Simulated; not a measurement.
# Li2H2Pd: do energies and stresses tell the same story?

Level of theory: DFT PBE+D3(BJ), scalar-relativistic, plane waves, PAW.

Plane waves to 420 eV, a k mesh through Γ of 16×16×16 on the computed 5-atom cell and Gaussian smearing (0.10 eV); no spin polarisation.

Relaxed cell: I4/mmm, a = 3.014 Å, b = 3.014 Å, c = 10.082 Å, α = 90.00°, β = 90.00°, γ = 90.00°, 5 atoms in the primitive cell. Whether it is the stable form of this composition wasn't checked.

Energies at zero smearing and pressures from the stress tensor, at volumes with shape and atoms relaxed:
| V (Å³/atom) | E − E(first) (meV/atom) | P (GPa) |
| --- | --- | --- |
| 8.060 | 0.00 | 9.31 |
| 8.335 | -13.42 | 6.38 |
| 8.610 | -22.19 | 3.90 |
| 8.885 | -27.03 | 1.79 |
| 9.159 | -28.52 | -0.02 |
| 9.434 | -27.16 | -1.53 |
| 9.709 | -23.39 | -2.82 |
| 10.075 | -15.24 | -4.25 |

Question: Check P = −dE/dV between neighbouring volumes, and get the bulk modulus from the pressures alone.

Answer: With 1 eV/Å³ = 160.2 GPa:
| middle V (Å³/atom) | −ΔE/ΔV (GPa) | mean P (GPa) |
| --- | --- | --- |
| 8.198 | 7.825 | 7.845 |
| 8.472 | 5.116 | 5.142 |
| 8.747 | 2.819 | 2.843 |
| 9.022 | 0.868 | 0.881 |
| 9.297 | -0.790 | -0.780 |
| 9.571 | -2.198 | -2.180 |
| 9.892 | -3.565 | -3.538 |

The two differ by 0.03 GPa at most. The mean of two end pressures misses the average over a step by about ΔV² P″/12, up to 0.04 GPa here; with that taken off 0.02 GPa remains. Around V = 9.159 Å³/atom, the two neighbours give B = −V ΔP/ΔV = 9.159 × 3.32 / 0.550 = 55.3 GPa, against B0 = 55.1 GPa from the Birch–Murnaghan fit of the energies.

Cost: 9 runs of about 11 core-minutes in all, on Intel Xeon Platinum 8259CL (Skylake/Cascade Lake) (shared hosts).